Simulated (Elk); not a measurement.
Semilocal against TB-mBJ bands of BeS (F-43m)

```yaml
crystal:
  lattice:
    - [0.00000, 2.42500, 2.42500]
    - [2.42500, 0.00000, 2.42500]
    - [2.42500, 2.42500, 0.00000]
  atoms:
    - { symbol: Be, position: [0.00000, 0.00000, 0.00000] }
    - { symbol: S, position: [0.75000, 0.75000, 0.75000] }
```

Conventional cell: a = 4.850 Å, b = 4.850 Å, c = 4.850 Å, α = 90.00°, β = 90.00°, γ = 90.00°. Around Be (atom 1) lie 4 S at 2.10 Å. S (atom 2) is surrounded by 4 Be at 2.10 Å.

Level of theory, where no other is named: PBEsol, all-electron APW+lo in Elk 11.2.3 with local patches, scalar-relativistic. k mesh 8×8×8, Fermi-Dirac smearing of 0.027 eV, RKmax 7.5. Cell and positions are as listed in the database, not relaxed.

(1) The PBEsol gap on a 16×16×16 mesh is 2.929 eV. What does the TB-mBJ potential give (16×16×16 mesh)?

(2) How do the optical peaks compare (independent particles; heights depend on the line widths given, and the highest peak can be another feature in each run)?

(3) How do the band masses compare? Directions are Cartesian, branches that no parabola fits are left out, and branches are counted from each run's own edge, so equal numbers needn't be the same band.

(4) On TB-mBJ bands, with local fields and a 12×12×12 mesh, what does TDDFT give with the random-phase approximation with local fields?

(5) How do the TB-mBJ gap and conduction levels move with ln V (eV, read on the k mesh of the ground-state run, against the valence maximum; volume scaled by ±2 % with shape and fractional positions held)?

Answers

(1) 4.141 eV with c = 1.218; the least direct gap is 6.561 eV.

(2) PBEsol:

* Window top: 20 eV
* Line width: 0.1905 eV
* Further gaussian width: 0.3 eV
* Highest eps2 peak energy x: 6.826 eV
* Highest eps2 peak height x: 16.93
* Refractive index at 1 eV, x-polarised: 2.442
* Refractive index at 2 eV, x-polarised: 2.504

TB-mBJ:

```json
{
 "Window top": "20 eV",
 "Line width": "0.1088 eV",
 "Further gaussian width": "0.3 eV",
 "Highest eps2 peak energy x": "7.732 eV",
 "Highest eps2 peak height x": "15.93",
 "Refractive index at 1 eV, x-polarised": "2.215",
 "Refractive index at 2 eV, x-polarised": "2.255"
}
```

(3) PBEsol:

- Band gap: 2.929 eV

| side | k a (r.l.u.) | k b (r.l.u.) | k c (r.l.u.) | direction | number | level from edge (eV) | band mass (mₑ) |
| --- | --- | --- | --- | --- | --- | --- | --- |
| conduction | 0.5 | 0.5 | 0 | 100 | 1 | 0 | 0.281 |
| conduction | 0.5 | 0.5 | 0 | 001 | 1 | 0 | 0.801 |
| conduction | 0.5 | 0.5 | 0 | 110 | 1 | 0 | 0.281 |
| conduction | 0.5 | 0.5 | 0 | 111 | 1 | 0 | 0.359 |
| valence | 0 | 0 | 0 | 100 | 3 | 0 | -0.329 |
| valence | 0 | 0 | 0 | 100 | 2 | 0 | -0.552 |
| valence | 0 | 0 | 0 | 100 | 1 | 0 | -0.552 |
| valence | 0 | 0 | 0 | 110 | 3 | 0 | -0.216 |
| valence | 0 | 0 | 0 | 110 | 2 | 0 | -0.551 |
| valence | 0 | 0 | 0 | 110 | 1 | 0 | -4.33 |
| valence | 0 | 0 | 0 | 111 | 3 | 0 | -0.194 |
| valence | 0 | 0 | 0 | 111 | 2 | 0 | -1.32 |
| valence | 0 | 0 | 0 | 111 | 1 | 0 | -1.32 |

TB-mBJ:

```
Band gap : 4.141 eV
```

```
      side  k a (r.l.u.)  k b (r.l.u.)  k c (r.l.u.)  direction  number  level from edge (eV)  band mass (mₑ)
conduction           0.5           0.5             0        100       1                     0           0.316
conduction           0.5           0.5             0        001       1                     0           0.871
conduction           0.5           0.5             0        110       1                     0           0.316
conduction           0.5           0.5             0        111       1                     0           0.402
   valence             0             0             0        100       3                     0          -0.394
   valence             0             0             0        100       2                     0          -0.662
   valence             0             0             0        100       1                     0          -0.662
   valence             0             0             0        110       3                     0           -0.26
   valence             0             0             0        110       2                     0           -0.66
   valence             0             0             0        110       1                     0            -4.7
   valence             0             0             0        111       3                     0          -0.234
   valence             0             0             0        111       2                     0           -1.55
   valence             0             0             0        111       1                     0           -1.55
```

(4) 

```json
{
  "Window top": "20 eV",
  "Line width": "0.1088 eV",
  "Further gaussian width": "0.3 eV",
  "Highest eps2 peak energy x": "7.834 eV",
  "Highest eps2 peak height x": "11",
  "Refractive index at 1 eV, x-polarised": "2.052",
  "Refractive index at 2 eV, x-polarised": "2.084"
}
```

(5) 

```
Gap slope      : 2.457 eV
TB-mBJ c slope : -0.02544
```

```csv
name,level slope (eV)
Gamma,0.66
L,-2.92
K,1.49
X,2.46
W,-0.5
```

Limits of these numbers: an audit marked the listed cell as up to 0.3 per cent off later refinements; TB-mBJ has no energy functional, levels alone carry meaning; semilocal gaps are low, and what follows the gap (onsets, screening, light masses) shifts with it; this read-out of Elk was held against a second program or published values on a few crystals only; spectra summed at the mesh points alone; without spin-orbit coupling, bands that meet at the valence top are not the light and heavy holes of experiment; TB-mBJ tends to narrow bands, so its masses often come out heavy; local fields cut at few waves.

Time and hardware: 10 timed runs behind this (inputs of 2 atoms) took 6 to 81 s of wall time each (median 24 s), on one thread of Arm Neoverse V2. Launch command: `OMP_NUM_THREADS=1 elk`. The hosts were shared with other jobs, which can slow a run.
